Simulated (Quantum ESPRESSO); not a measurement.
The system is CrTe2.

```
Te Cr
1.0
     3.86326    0.00000    0.00000
    -1.93163    3.34568    0.00000
     0.00000    0.00000    6.19955
Te Cr
2 1
Cartesian
  1.9316 1.1152 4.6365
  0.0000 2.2305 1.5631
  0.0000 0.0000 3.0998
```

The cell is a database's computed one.

* Program: Quantum ESPRESSO 7.5
* Task: single point
* Functional: PBEsol
* Potentials or basis: GBRV 1.5 PBEsol
* Cutoff: 612 eV
* Density cutoff: 4898 eV
* k mesh: 8 × 8 × 5
* Occupations: fermi-dirac, width 0.05 eV
* Spin: collinear spin, ferromagnetic start
* Starting moments: [0.0, 0.0, 3.0] μB

On this cell: pressure -3.4 GPa; largest force 0.151 eV/Å; net moment 2.52 μB per cell; site moments Te -0.15; Cr +2.76 μB; band gap on the k mesh none (metal or under the smearing width).

The same run follows on a disturbed copy (atoms moved at random, drawn with an rms of 0.05 Å):

```
CELL_PARAMETERS angstrom
3.86326 0.00000 0.00000
-1.93163 3.34568 0.00000
0.00000 0.00000 6.19955
ATOMIC_POSITIONS crystal
Te 0.67804 0.34121 0.73929
Te 0.33787 0.66259 0.25176
Cr 0.01832 0.02131 0.50186
```

Task: What does the disturbed cell give?

Result: The energy (extrapolated to zero smearing) moves by +5.8 meV/atom; pressure -2.5 GPa; largest force 0.499 eV/Å; net moment 2.52 μB per cell; site moments Te -0.13, -0.14; Cr +2.71 μB; band gap on the k mesh none (metal or under the smearing width).

Forces on the atoms (eV/Å):
```
Te   0.001  0.122  0.198
Te   0.012  0.290  0.084
Cr  -0.013 -0.412 -0.281
```

Stress tensor (GPa, compression positive):
```
-2.95 -0.02 -0.03
-0.02 -2.57 -0.53
-0.03 -0.53 -2.06
```

Caveats: a cell with one magnetic atom can't hold antiferromagnetic order, which such compounds often take; this functional lacks dispersion, which binds the layers, so the pressure and a relaxed spacing across them are unreliable (some runs).

Cost: of two timed runs behind this (PBEsol single point; inputs of 3 atoms), the shorter took 50 s of wall time and the longer 2.6 min, on 2 MPI ranks of Arm Neoverse V2. Launch command of the longer: `OMP_NUM_THREADS=1 mpirun -n 2 pw.x -nk 2 -in pw.in > pw.out`. The hosts were shared, so the times are rough.
